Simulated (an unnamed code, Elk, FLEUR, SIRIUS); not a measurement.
# Equation of state of LaSb under LDA

The structure is cubic, space group Fm-3m (No. 225). The conventional cell has a = 6.490 Å, b = 6.490 Å, c = 6.490 Å, α = 90.00°, β = 90.00°, γ = 90.00°. Around La (site symmetry m-3m) lie 6 Sb at 3.25 Å. Sb (site symmetry m-3m) is surrounded by 6 La at 3.25 Å.

The cell was scaled at fixed shape and fractions and run with Elk, all-electron APW+lo, large basis; LDA, k mesh 7 × 7 × 7 on the cell of 2 atoms, fermi-dirac occupations of 0.05 eV, no spin polarisation, no spin-orbit coupling. Energies are those that the program minimises, any entropy of the smearing included. For a metal such a mesh isn't converged to the digits shown.

```tsv
V (Å³/atom)	energy over the lowest row (meV/atom)
32.1197	3.00
32.8031	0.00
33.4865	2.49
34.1699	9.90
34.8533	21.70
35.5367	?
36.2201	56.64
```

Q: Fit the third-order Birch-Murnaghan form, give V0, B0 and B′, and predict the energy left open.

A: With y = (V0/V)^(2/3), E = E0 + (9 V0 B0/16) [(y - 1)³ B′ + (y - 1)² (6 - 4y)]. Least squares through the rows shown give V0 = 32.8219 Å³/atom, E0 = -0.01 meV, B0 = 61.67 GPa (1 eV/Å³ = 160.218 GPa) and B′ = 4.43, with a largest miss of 0.01 meV. At V = 35.5367 the form with these constants gives 37.41 meV; the run gave 37.38 meV an atom. Other set-ups at this level, from all their volumes (Å³/atom, GPa): FLEUR, all-electron, FLAPW: V0 32.799, B0 61.46; the unnamed code, all-electron LAPW, scalar-relativistic: V0 32.816, B0 61.5; SIRIUS, all-electron FP-LAPW, apw+lo standard: V0 32.818, B0 62.02.

Wall-clock times with 2 atoms in the input: LDA equation of state in the unnamed code, 64 s on 2 threads of AMD EPYC 7571. The hosts were shared, and the unnamed code was a development build.
